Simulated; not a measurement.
## WS2 with Br replacing S: gradients before and after relaxing the atoms

Start: a supercell of WS2 (space group P6_3/mmc) built from a COD entry (the entry's cell lengths or inner coordinates differ somewhat from later room-temperature determinations), with all atoms left at the host's positions.

```
CELL_PARAMETERS angstrom
9.54000 0.00000 0.00000
-4.77000 8.26188 0.00000
0.00000 0.00000 12.50000
ATOMIC_POSITIONS crystal
W 0.11111 0.22222 0.25000
W 0.11111 0.55556 0.25000
W 0.11111 0.88889 0.25000
W 0.44444 0.22222 0.25000
W 0.44444 0.55556 0.25000
W 0.44444 0.88889 0.25000
W 0.77778 0.22222 0.25000
W 0.77778 0.55556 0.25000
W 0.77778 0.88889 0.25000
W 0.22222 0.11111 0.75000
W 0.22222 0.44444 0.75000
W 0.22222 0.77778 0.75000
W 0.55556 0.11111 0.75000
W 0.55556 0.44444 0.75000
W 0.55556 0.77778 0.75000
W 0.88889 0.11111 0.75000
W 0.88889 0.44444 0.75000
W 0.88889 0.77778 0.75000
Br 0.11111 0.22222 0.62500
S 0.11111 0.55556 0.62500
S 0.11111 0.88889 0.62500
S 0.44444 0.22222 0.62500
S 0.44444 0.55556 0.62500
S 0.44444 0.88889 0.62500
S 0.77778 0.22222 0.62500
S 0.77778 0.55556 0.62500
S 0.77778 0.88889 0.62500
S 0.22222 0.11111 0.12500
S 0.22222 0.44444 0.12500
S 0.22222 0.77778 0.12500
S 0.55556 0.11111 0.12500
S 0.55556 0.44444 0.12500
S 0.55556 0.77778 0.12500
S 0.88889 0.11111 0.12500
S 0.88889 0.44444 0.12500
S 0.88889 0.77778 0.12500
S 0.11111 0.22222 0.87500
S 0.11111 0.55556 0.87500
S 0.11111 0.88889 0.87500
S 0.44444 0.22222 0.87500
S 0.44444 0.55556 0.87500
S 0.44444 0.88889 0.87500
S 0.77778 0.22222 0.87500
S 0.77778 0.55556 0.87500
S 0.77778 0.88889 0.87500
S 0.22222 0.11111 0.37500
S 0.22222 0.44444 0.37500
S 0.22222 0.77778 0.37500
S 0.55556 0.11111 0.37500
S 0.55556 0.44444 0.37500
S 0.55556 0.77778 0.37500
S 0.88889 0.11111 0.37500
S 0.88889 0.44444 0.37500
S 0.88889 0.77778 0.37500
```

Atoms are numbered from 1 in the order listed; like atoms form one site, named after its first atom.

Method: Kohn–Sham DFT, PBE, plane waves and PAW, scalar-relativistic, collinear spin, 420 eV cutoff, Γ-centred 3×3×2 k-points, Fermi–Dirac smearing 0.01 eV. Start moments as typed (μB): 1 on each Br, none on the rest.

The largest force at the start is 3.9 eV/Å. Relaxing the ions at fixed cell moves them by 0.265 Å at most (atom 19, Br) and 0.044 Å rms.

| site | atom | moved (Å) | first shell before | first shell after | V_zz before (10²¹ V/m²) | η before |
| --- | --- | --- | --- | --- | --- | --- |
| W1 | 1 | 0.010 | 6 S at 2.41 Å | 6 S at 2.42 Å | -17.51 | 0.00 |
| W2 | 2 | 0.009 | 6 S at 2.41 Å | 6 S at 2.41–2.42 Å | -17.47 | 0.01 |
| W10 | 10 | 0.050 | 5 S at 2.41 Å, 1 Br at 2.41 Å | 5 S at 2.40–2.41 Å, 1 Br at 2.63 Å | -18.35 | 0.34 |
| W12 | 12 | 0.023 | 6 S at 2.41 Å | 6 S at 2.41–2.42 Å | -18.76 | 0.12 |
| W14 | 14 | 0.034 | 6 S at 2.41 Å | 6 S at 2.42–2.43 Å | -19.08 | 0.10 |
| Br | 19 | 0.265 | 3 W at 2.41 Å | 3 W at 2.63 Å | -5.58 | 0.00 |
| S20 | 20 | 0.022 | 3 W at 2.41 Å | 3 W at 2.41–2.42 Å | -4.59 | 0.12 |
| S26 | 26 | 0.031 | 3 W at 2.41 Å | 3 W at 2.42 Å | -4.60 | 0.00 |
| S37 | 37 | 0.040 | 3 W at 2.41 Å | 3 W at 2.41 Å | -3.96 | 0.00 |
| S46 | 46 | 0.006 | 3 W at 2.41 Å | 3 W at 2.41–2.42 Å | -4.45 | 0.00 |

**Question.** How do the gradients change?

**Answer.** 

```csv
site,atom,V_zz after,η after,change of V_zz
W1,1,-16.48,0.00,+1.03
W2,2,-17.26,0.01,+0.21
W10,10,19.83,0.89,–
W12,12,-16.77,0.07,+1.99
W14,14,-17.16,0.01,+1.92
Br,19,11.53,0.00,+17.11
S20,20,-4.12,0.10,+0.47
S26,26,-5.09,0.00,-0.49
S37,37,-4.17,0.00,-0.21
S46,46,-4.27,0.04,+0.18
```

The largest change of V_zz along a kept axis is on Br, from -5.58 to 11.53. In per cent, |V_zz| changes by -11 to -1 on W, -10 to +11 on S (all sites that start above 2, bar those whose gradient vanishes or changes sign or whose main axis turns by over 40°). On W12 V_xx and V_yy change places (or their axes turn by over 50°), so the two values of η hide a larger change. V_zz changes sign on Br (same axis). On W10 the largest principal value lies along another axis in the second run, so the two V_zz can't be compared directly. The table leaves out 11 of the 21 sites, with |V_zz| up to 17.57; their tensors move by 0.84 at most along any direction. The statements above cover all sites. The host's own positions weren't relaxed first, so part of the change far from the defect can be the host's relaxation.

The defect repeats with the cell of 54 atoms, so it feels its images: sites between two images don't show the values beside a lone defect, and zeros or small values of η there can come from the images' arrangement. S and W carry a gradient in the pure host already, so the values there aren't the defect's effect alone. The defect cell has no gap above 0.1 eV on its mesh, so the values can hang on the smearing and the k-mesh. Without spin–orbit coupling the gradients at and beside W can be off by some per cent, at some sites by far more. The start moments die out, and the run ends without spin.
Before: The neighbours have not yet relaxed around the defect (largest force 3.9 eV/Å), so the values at and beside it are those of a strained start, not of the defect in a real crystal.
After: The relaxation keeps the site symmetry 3m of the start, so the impurity can move only along its axis; a distortion that would localise the partly filled state isn't explored.

Time and hardware: of two timed runs behind this (inputs of 54 atoms), the shorter took 7.1 min of wall time and the longer 25 min, on 4 threads of Arm Neoverse N1. Launch command: `dft run input.yaml --threads 4 --pin off --max-ram 10240MiB --backend cpu --events-out ev --progress --plain --runs-dir out`. The machines were shared, so the times are rough. The program was a development build.
